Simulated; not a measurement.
Run this with the program through its Python package and show what comes out.

`srbi3_xc.py`:
```python
import csv
import warnings

import dft as az

config = {
    "mesh": (6, 6, 6),
    "filling": "fermi_dirac",
    "n_empty": 2,
    "cutoff_ev": 380,
}

warnings.simplefilter("ignore", az.DeckWarning)

system = (
    az.Lattice.of((5.05222, 0.0, 0.0), (0.0, 5.05222, 0.0), (0.0, 0.0, 5.05222))
    .atom("Sr", (0.0, 0.0, 0.0))
    .atom("Bi", (0.5, 0.5, 0.0))
    .atom("Bi", (0.5, 0.0, 0.5))
    .atom("Bi", (0.0, 0.5, 0.5))
)

calc = (
    system.calculation()
    .kpoints(mesh=config["mesh"])
    .occupations(config["filling"], width=10 * az.meV)
    .scf(extra_bands=config["n_empty"], algorithm="direct_min")
    .pseudopotentials("paw")
    .basis(config["cutoff_ev"])
    .mixing("msr1")
)

rows = []
for value in ["blyp", "lda", "pbesol"]:
    report = calc.functional(value).run(threads=1).report
    rows.append((value, report["free_energy_ev"] / len(report["lattice"]["sites"]), report["n_iterations"], report["n_kpoints"]))

with open("xc.csv", "w", newline="") as handle:
    writer = csv.writer(handle)
    writer.writerow(["functional", "F/atom (eV)", "iterations", "k-points"])
    writer.writerows([round(v, 5) if isinstance(v, float) else v for v in row] for row in rows)
print(open("xc.csv").read())
```

```console
$ python srbi3_xc.py
functional,F/atom (eV),iterations,k-points
blyp,-10208.4924,6,20
lda,-9925.97501,6,20
pbesol,-10055.04569,6,20
```

Reading the output:
- The cutoff lies under the one recommended for these potentials.
- BLYP can be off by several per cent in the lattices of metals, and by several GPa in the pressure at a fixed cell.
- The mesh is modest for a metal, so energies can be off by several to tens of meV an atom and pressures by half a GPa or more; differences at equal mesh fare better.
- Spin-orbit coupling, which matters for elements this heavy, is left out.
- The structure comes from a database of computed cells and needn't be a stable or known phase.
- Total energies of different functionals can't be compared; pressures, moments and gaps at this one structure can.
- The script silences the warnings on its input, which a real study should read.
- The whole script took 48 s on 1 thread of Arm Neoverse V1, with other jobs on the host, peak memory 0.49 GiB.
